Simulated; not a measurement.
A run of the program is set up as follows.

Contents of input.yaml:

```yaml
crystal:
  lattice:
    - [2.34464976, -1.71339982, 0.0]
    - [2.34464976, 1.71339982, 0.0]
    - [-0.86054991, 0.0, 5.05943948]
  atoms:
    - { symbol: Cu, position: [0.0032, 0.4968, 0.0] }
    - { symbol: Cu, position: [0.4968, 0.0032, 0.5] }
    - { symbol: O, position: [0.5714, 0.4056, 0.2537] }
    - { symbol: O, position: [0.4056, 0.5714, 0.7537] }
hamiltonian:
  xc: pbe
  pseudopotentials: { kind: paw }
  hubbard: { sites: [{ species: Cu, l: d, u_eff: 6.0 }] }
kpoints:
  mp_grid: { grid: [10, 10, 5] }
  band_path:
    path:
      - [[0.0, 0.0, 0.0], [-0.5, -0.5, 0.0], [-0.5249461988, -0.5249461988, 0.3256423996], [-0.5, -0.5, 0.5], [-0.6336779992, -0.3663220008, 0.5]]
      - [[-0.3663220008, 0.3663220008, 0.5], [0.0, 0.0, 0.5], [-0.4750538012, -0.4750538012, 0.6743576004]]
      - [[-0.5, -0.5, 0.0], [-0.612631459, -0.387368541, 0.0]]
      - [[-0.387368541, 0.387368541, 0.0], [0.0, 0.0, 0.0], [-0.5, 0.0, 0.0]]
      - [[-0.5, 0.0, 0.5], [0.0, 0.0, 0.0]]
    npoints: 14
scf:
  occupations: { method: fermi_dirac, width: 0.05 }
  n_extra_bands: 10
output:
  forces: true
  stress: true
  eigenvalues: true
  fatbands: false
```

Potentials or basis: built-in PAW.

Launch:

```console
$ dft run input.yaml --threads 2 --pin off --max-ram 5632MiB --backend cpu --events-out ev --progress --plain --runs-dir out
```

Problem. What does it give for the pressure?

Solution. 8.8 GPa.

Problem. Estimate the band gap on the k mesh.

Solution. None (metal or under the smearing width).

Problem. What does it give for the largest force?

Solution. 0.847 eV/Å.

Levels at the corners of the path, in eV from the Fermi level:
| point | band 23 | band 24 | band 25 | band 26 | band 27 | band 28 |
| --- | --- | --- | --- | --- | --- | --- |
| Γ | -2.50 | -2.15 | 0.26 | 0.99 | 2.11 | 6.69 |
| Y | -2.22 | -2.14 | -1.03 | 1.17 | 4.07 | 7.80 |
| F | -2.34 | -1.88 | -0.86 | 0.23 | 4.97 | 6.87 |
| L | -1.97 | -1.97 | -0.45 | -0.45 | 5.95 | 5.95 |
| I | -2.31 | -2.31 | -0.35 | -0.35 | 6.54 | 6.54 |
| I1 | -2.31 | -2.31 | -0.35 | -0.35 | 6.54 | 6.54 |
| Z | -1.79 | -1.79 | 0.33 | 0.33 | 4.42 | 4.42 |
| F1 | -2.34 | -1.88 | -0.86 | 0.23 | 4.97 | 6.87 |
| Y | -2.22 | -2.14 | -1.03 | 1.17 | 4.07 | 7.80 |
| X1 | -2.29 | -1.95 | -1.59 | 1.00 | 5.52 | 7.93 |
| X | -2.29 | -1.95 | -1.59 | 1.00 | 5.52 | 7.93 |
| Γ | -2.50 | -2.15 | 0.26 | 0.99 | 2.11 | 6.69 |
| N | -2.33 | -1.79 | 0.04 | 0.38 | 5.60 | 6.97 |
| M | -2.61 | -2.58 | -0.21 | 0.78 | 5.77 | 7.16 |
| Γ | -2.50 | -2.15 | 0.26 | 0.99 | 2.11 | 6.69 |

Caveat: the pressure holds a Pulay correction of +0.7 GPa for the finite cutoff; the run has no spin polarisation; U without spin polarisation on a metal has little footing.

Timing: the PBE+U band structure behind this (4 atoms in its input) took 19 s of wall time on 2 threads of Arm Neoverse V1, with a peak memory of 0.48 GiB. The host was shared, and the program was a development build.
